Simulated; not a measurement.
# AlSbO$_{4}$: short molecular dynamics at 2600 K

Theory: DFT PBE, scalar-relativistic, plane waves, PAW. Cutoff 420 eV, shifted (0.5, 0.5, 0.5 steps) 2×2×2 k-points, Fermi–Dirac smearing of 0.22 eV. The mesh is coarse. Spin–orbit coupling is left out, which matters for the heavy elements here. No spin polarisation.

18 atoms, starting at 1.10 times the perfect crystal's volume (space group Cmmm, the cell as given, not relaxed at this level); Nosé–Hoover thermostat at 2600 K, fixed cell; 59 steps of 2 fs. The run is short and not equilibrated.

First frame:

```
Al Sb O
1.0
    -3.24444   -3.32379    3.11184
    -3.24444    3.32379    3.11184
    -6.48889    0.00000   -3.11184
Al Sb O
3 3 12
Direct
  0.33333 0.33333 0.16667
  0.66667 0.66667 0.83333
  0.00000 0.00000 0.50000
  0.33333 0.33333 0.66667
  0.66667 0.66667 0.33333
  0.00000 0.00000 0.00000
  0.10359 0.10359 0.20718
  0.43693 0.43693 0.87385
  0.77026 0.77026 0.54052
  0.63138 0.03529 0.16667
  0.96471 0.36862 0.83333
  0.29805 0.70195 0.50000
  0.03529 0.63138 0.16667
  0.36862 0.96471 0.83333
  0.70195 0.29805 0.50000
  0.22974 0.22974 0.45948
  0.56307 0.56307 0.12615
  0.89641 0.89641 0.79282
```

| Item | Value |
| --- | --- |
| Mean temperature over the second half | 1508 K |
| Mean pressure over the second half (kinetic part included) | -3.1 GPa |
| Mean potential energy above the perfect crystal (as given, at volume ratio 1; besides heat the difference comes from the volume, 10 % larger, and the crystal's own forces of up to 0.36 eV/Å and pressure of 9.0 GPa; its own run had another smearing, without effect beside its gap) | 202 meV/atom |
| Drift of the conserved energy over the run | 1.4 meV/atom |
| Mean-square drift of Al from first to last step (mean shift of all atoms removed) | 0.05 Å² |
| Mean-square drift of O from first to last step (mean shift of all atoms removed) | 0.05 Å² |
| Mean-square drift of Sb from first to last step (mean shift of all atoms removed) | 0.04 Å² |

Pair distribution functions g(r), second half of the run, up to half the cell's height:

| r (Å) | Al-O | O-O | O-Sb |
| --- | --- | --- | --- |
| 1.55 | 0.0 | 0.0 | 0.0 |
| 1.65 | 0.3 | 0.0 | 0.0 |
| 1.75 | 1.4 | 0.0 | 0.0 |
| 1.85 | 4.3 | 0.0 | 1.1 |
| 1.95 | 5.1 | 0.0 | 7.2 |
| 2.05 | 4.4 | 0.0 | 7.1 |
| 2.15 | 3.6 | 0.0 | 1.7 |
| 2.25 | 0.8 | 0.1 | 1.6 |
| 2.35 | 0.1 | 0.2 | 0.3 |
| 2.45 | 0.1 | 0.6 | 0.2 |
| 2.55 | 0.1 | 1.1 | 0.0 |

Along the run (potential energy from its first value; pressure with the kinetic part):

```tsv
t (fs)	T (K)	ΔE_pot (meV/atom)	P (GPa)
0.0	2600	0.0	-7.2
4.0	2380	27.1	-5.7
8.0	1810	97.5	-3.4
12.0	1245	167.3	-1.7
16.0	1010	196.3	-1.7
20.0	1055	190.8	-3.1
24.0	1121	183.5	-4.6
28.0	1064	191.7	-5.5
32.0	921	210.8	-5.6
36.0	820	224.7	-5.3
40.0	842	223.4	-4.9
44.0	932	214.1	-4.1
48.0	1002	207.9	-3.1
52.0	1086	200.7	-2.4
56.0	1274	181.0	-2.4
60.0	1545	152.0	-3.3
64.0	1788	127.4	-4.4
68.0	1905	119.1	-5.2
72.0	1828	134.4	-5.2
76.0	1555	173.7	-4.4
80.0	1291	211.0	-3.5
84.0	1263	217.9	-3.3
88.0	1258	222.5	-3.1
92.0	1176	237.0	-2.6
96.0	1184	239.8	-2.2
100.0	1358	222.3	-2.3
104.0	1573	200.1	-2.6
108.0	1681	191.5	-2.5
112.0	1646	200.5	-1.8
116.0	1551	216.4	-1.1
```

Cost: 1 run of about 5.1 core-minutes (earlier runs that led there not counted), on Intel Xeon Platinum 8375C (Ice Lake) (shared hosts).